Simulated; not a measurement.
## MgCl$_{2}$: a film clamped to a substrate

Level of theory: DFT r2SCAN, scalar-relativistic, plane waves, PAW. Settings: plane waves to 500 eV, k-mesh 9×9×4 (Γ-centred), Gaussian smearing 0.05 eV. No spin polarisation. Energies are free energies at this smearing, counted from the undisturbed cell; pressure is positive in compression.

Zero of the scan (as given, not relaxed at this level; it stands at 0.2 GPa; this form isn't the usual structure):

```
Mg Cl
1.0
     3.64100    0.00000    0.00000
    -1.82050    3.15320    0.00000
     0.00000    0.00000    5.92700
Mg Cl
1 2
Direct
  0.00000 0.00000 0.00000
  0.33333 0.66667 0.23000
  0.66667 0.33333 0.77000
```

The cell holds layers and no dispersion correction was added, so their binding is poorly described.

The cell (3 atoms, V0 = 68.05 Å³) is strained by p along both x and y and by q along z, fractional coordinates fixed. τp = (1/V0) ∂E/∂p = (σxx + σyy)(1 + p)(1 + q) and τq = (1/V0) ∂E/∂q = σzz(1 + p)², with tension positive.

| p | q | ΔE (meV/atom) | τp (GPa) | τq (GPa) |
| --- | --- | --- | --- | --- |
| 0.000 | 0.000 | 0.00 | -0.23 | -0.37 |
| -0.050 | 0.000 | 49.69 | -14.71 | -4.13 |
| 0.050 | 0.000 | 35.71 | 9.70 | 2.33 |
| 0.000 | -0.050 | 15.73 | -3.86 | -4.18 |
| 0.000 | 0.050 | 9.29 | 2.56 | 2.91 |

Question: Get the second derivatives of the energy density.

Answer: Central differences give A = ∂τp/∂p = 244 GPa (C11 + C22 + 2 C12), C = ∂τq/∂q = 71 GPa (C33) and the cross term B = ∂τq/∂p = 65 GPa (C13 + C23); ∂τp/∂q = 64 GPa must equal B, and any difference shows higher-order terms. Steps this large leave an error of some per cent of A or C in all of these, which can swamp a small B. The ions are clamped.

Question: A film of this crystal grows with z along the normal on a substrate that imposes p. How does its thickness respond, and what does the misfit cost?

Answer: Count p and q from the stress-free cell. A free surface needs τq = 0, so q = −(B/C) p = -0.91 p. The energy density left is (A − B²/C) p²/2 = M p², with the biaxial modulus M = 93 GPa; a misfit of 1 % costs 1.31 meV/atom, against 1.73 meV/atom if the thickness were held.

Forces appear on the atoms along this scan, and letting them relax would lower the energy and soften the response.

Timing: 10 of the runs behind this (r2SCAN single point; inputs of 3 atoms) took 11 to 14 s of wall time each (median 11 s), on one thread (processor not recorded). The program was a development build.
